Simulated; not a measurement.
MnPt: a faulty run and its cure

Someone meant to compute MnPt with PBE, plane waves and PAW and wrote this input.

```yaml
crystal:
  lattice:
    - [1.49757091, 0.0, 0.0]
    - [0.0, 1.49757091, 0.0]
    - [0.0, 0.0, 1.93678782]
  atoms:
    - { symbol: Mn, position: [0.0, 0.0, 0.0], spin: 4.13 }
    - { symbol: Pt, position: [0.5, 0.5, 0.5], spin: 0.42 }
basis:
  ecutwfc: 420
kpoints:
  mp_grid: { grid: [14, 14, 12] }
hamiltonian:
  xc: pbe
scf:
  occupations: { method: gaussian, width: 0.1 }
  max_iter: 50
output:
  forces: true
  stress: true
  eigenvalues: true
  populations: true
magnetization:
  spin_polarized: true
```

Command:

```bash
dft run input.yaml --threads 1 --pin off --max-ram 2560MiB --backend cpu --events-out ev --progress --plain --runs-dir out
```

Output, shortened (HF is the Harris–Foulkes energy, dr2 the density residual in eV):

```text
Pseudopotential: Mn, paw, valence charge 15, recommended cutoff 420 eV (normal)
Pseudopotential: Pt, paw, valence charge 18, recommended cutoff 420 eV (normal)
Crystal: 2 atoms, lattice volume = 4.344 Å³
Basis set: ecut = 420 eV, 83 PW (Γ), exchange–correlation on 24×24×30 points (8 copies of the dense FFT grid, shifted against one another)
Bands: 23, of which v1, the nominal top of the filled ones, is band 17 counted from 1 (16 counted from 0)
Symmetry: 16 space group operations
Space group: P4/mmm (ITA 123), of the structure as read, at distance tolerance 1.6e-5 Å
k-points: 252 of 2352
Initial density: superposition of atomic densities
Starting moments: Σ|m| = 4.55 μB on 2 of 2 sites
SCF iter   1: HF=-15683.281004 eV  Δρ=1.28e0 (↑5.89e-1 ↓1.28e0) dr2=2.69e1  dr2_m=2.18e1  M=0.090 μB ∫|m|=0.138 μB
SCF iter   2: HF=-15798.141407 eV  Δρ=8.56e-1 (↑4.17e-1 ↓8.56e-1) dr2=1.03e1  dr2_m=1.08e1  M=0.112 μB ∫|m|=0.118 μB
SCF iter   3: HF=-16021.543442 eV  Δρ=2.11e-1 (↑1.04e-1 ↓2.11e-1) dr2=1.00e0  dr2_m=5.06e-1  M=0.030 μB ∫|m|=0.033 μB
SCF iter   4: HF=-16081.020325 eV  Δρ=3.94e-2 (↑3.94e-2 ↓3.02e-2) dr2=5.35e-2  dr2_m=2.10e-3  M=-0.000 μB ∫|m|=0.002 μB
   ...
SCF iter  11: HF=-16092.059397 eV  Δρ=5.90e-5 (↑5.90e-5 ↓5.67e-5) dr2=3.34e-7  dr2_m=1.46e-10  M=0.000 μB ∫|m|=0.000 μB
SCF iter  12: HF=-16092.059398 eV  Δρ=1.27e-5 (↑1.20e-5 ↓1.27e-5) dr2=1.33e-8  dr2_m=1.29e-11  M=-0.000 μB ∫|m|=0.000 μB
SCF iter  13: F=-16092.059398 eV  HF=-16092.059398 eV  Δρ=2.34e-6 (↑2.34e-6 ↓2.32e-6) dr2=5.43e-10  dr2_m=5.30e-13  M=-0.000 μB ∫|m|=0.000 μB
Error: refused after 13 iterations: one_centre_occupation = 2.25e0 (threshold 2.00e0); read on the Pt atom at site 1 (counted from 0), in its partial waves of l = 1. The loop had accepted its state. The figure is how many electrons the atom's PAW partial-wave expansion lays in one spin orbital inside its sphere …
```

Problem. Why did this happen?

Solution. The fault is lattice vectors converted from bohr twice. Every length is 0.529 of its true value, so the cell is crushed to 15 % of its volume. The cure is the vectors in angstrom.

Fix (which also takes the iteration limit of the reference run):

```diff
 crystal:
   lattice:
-    - [1.49757091, 0.0, 0.0]
-    - [0.0, 1.49757091, 0.0]
-    - [0.0, 0.0, 1.93678782]
+    - [2.83, 0.0, 0.0]
+    - [0.0, 2.83, 0.0]
+    - [0.0, 0.0, 3.66]
   atoms:
-    - { symbol: Mn, position: [0.0, 0.0, 0.0], spin: 4.13 }
+    - { symbol: Mn, position: [0.0, 0.0, 0.0], spin: 4.05 }
 scf:
-  max_iter: 50
```

With the mended input the run converges and gives a pressure of 4.70 GPa, no gap, site moments (μB) Mn +3.75, Pt +0.39.

The mended run took 31 s on 1 thread of Arm Neoverse V1 (shared host), peak memory 0.52 GiB.